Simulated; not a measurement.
Run record: bands, slopes and optics on a fine k mesh of InRh (Pm-3m)

The sound run that this one varies used PBEsol, PAW on the program's default frozen-core files (fitted under PBE), scalar-relativistic.

Command line:

```sh
dft run input.yaml --threads 1 --pin off --max-ram 3072MiB --backend cpu --events-out ev --progress --plain --runs-dir out
```

Input:

```yaml
crystal:
  lattice:
    - [3.18965465878, 0.0, 0.0]
    - [0.0, 3.18965465878, 0.0]
    - [0.0, 0.0, 3.18965465878]
  atoms:
    - { symbol: In, position: [0.5, 0.5, 0.5] }
    - { symbol: Rh, position: [0.0, 0.0, 0.0] }
kpoints:
  mp_grid: { grid: [0, 12, 12] }
scf:
  occupations: { method: fermi_dirac, width: 0.1 }
  max_iter: 75
hamiltonian:
  xc: pbesol
  pseudopotentials: { kind: paw }
output:
  forces: true
  stress: true
  eigenvalues: true
  eigenstates:
    nscf_kmesh: { grid: [16, 16, 16] }
    de_dk: true
    e_range: [-14, 14]
  optics:
    e_range: [0, 30]
    de: 0.2
    sigma: 0.15
    bands: { spectra_wanted_up_to: 30 }
    nscf_kmesh: { grid: [16, 16, 16] }
    drude_damping: 0.1
checkpoint:
  write: ck
  write_wavefunctions: false
```

One thing in this input is wrong on purpose: a mesh with a zero or a mesh and a spacing.  Changed keys: kpoints.mp_grid.grid, scf.max_iter.

The program printed:

```
Error: invalid value for `kpoints.mp_grid.grid`: each dimension must be in 1..=255
```

The input was rejected before any iteration.

It took 0.18 s on 1 thread of Intel(R) Xeon(R) Platinum 8488C (Sapphire Rapids) (shared host), peak memory 0.1 GiB.
